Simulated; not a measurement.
# LuN: the band gap up the ladder of functionals

An exercise on one series of results from a longer session: the logs are not shown, and one member is left open.

The runs shown are made with an electronic-structure code. PAW datasets, plane waves. Spin-unpolarised throughout; all numbers are computed.

### Starting point

The cell was relaxed beforehand with r2SCAN.

The symmetry is Fm-3m (No. 225, cubic); a = 4.738 Å in the conventional setting, 13.29 Å³ an atom. Around Lu lie 6 N at 2.37 Å; around N lie 6 Lu at 2.37 Å.

Coordinates:

```cif
data_structure
_symmetry_space_group_name_H-M 'Fm-3m'
_symmetry_Int_Tables_number 225
_cell_length_a 4.7378
_cell_length_b 4.7378
_cell_length_c 4.7378
_cell_angle_alpha 90.000
_cell_angle_beta 90.000
_cell_angle_gamma 90.000
_cell_volume 106.35
loop_
_atom_site_label
_atom_site_type_symbol
_atom_site_symmetry_multiplicity
_atom_site_Wyckoff_symbol
_atom_site_fract_x
_atom_site_fract_y
_atom_site_fract_z
_atom_site_occupancy
Lu1 Lu 4 a 0.00000 0.00000 0.00000 1
N1 N 4 b 0.50000 0.00000 0.00000 1
```

Set-up of the first run:

input.yaml reads:

```yaml
crystal:
  lattice:
    - [0.0, 2.3689074995, 2.3689074995]
    - [2.3689074995, 0.0, 2.3689074995]
    - [2.3689074995, 2.3689074995, 0.0]
  atoms:
    - { symbol: Lu, position: [0.0, 0.0, 0.0] }
    - { symbol: "N", position: [0.5, 0.5, 0.5] }
kpoints:
  mp_grid: { grid: [10, 10, 10] }
  band_path:
    path:
      - [[0.0, 0.0, 0.0], [0.5, 2.15093752452e-34, 0.5], [0.625, 0.25, 0.625]]
      - [[0.375, 0.375, 0.75], [0.0, 0.0, 0.0], [0.5, 0.5, 0.5], [0.5, 0.25, 0.75], [0.5, 2.15093752452e-34, 0.5]]
    npoints: 10
hamiltonian:
  xc: pbe
scf:
  occupations: { method: fermi_dirac, width: 0.02 }
  n_extra_bands: 4
output:
  forces: true
  stress: true
  eigenvalues: true
```

The run is started by

```
> dft run input.yaml --threads 1 --pin off --max-ram 2304MiB --backend cpu --events-out ev --progress --plain --runs-dir out
```

Steps of the session up to this table: PBE bands along the symmetry lines; r2SCAN at the same geometry; HSE06; PBE+SOC; PBE0 at the same geometry; LDA; HSE06+SOC.

One of the session's tables, all rows but one given; the rest of the session is left out.

```
    level  gap (eV)
      PBE     -0.15
   r2SCAN      0.20
    HSE06         ?
  PBE+SOC     -0.19
      LDA     -0.27
HSE06+SOC      0.79
```

**Question.** Estimate the row for HSE06.

As computed: gap (eV): 0.85. In the column «gap (eV)» it is the highest.

Meshes: PBE 10×10×10, r2SCAN 10×10×10, HSE06 6×6×6, PBE+SOC 10×10×10, LDA 10×10×10, HSE06+SOC 6×6×6

In words: PBE finds no gap, while r2SCAN, HSE06+SOC, HSE06 open one of up to 0.85 eV: the level of theory decides whether this is called a metal.

Limits of these values: Warnings in the runs' records: stress exchange threshold loose, stress scf threshold loose, metallic semilocal start.

Run times: 7 timed runs behind this (inputs of 2 atoms) took 2.5 s to 8.4 min of wall time each (median 15 s), on one thread (processor not recorded). Of these: LDA single point, 2.5 s; PBE band structure, 4.1 s; r2SCAN single point, 6.7 s; PBE0 single point, 79 s; HSE06 single point, 81 s. The times give a sense of scale, and aren't a controlled comparison. The program was a development build.
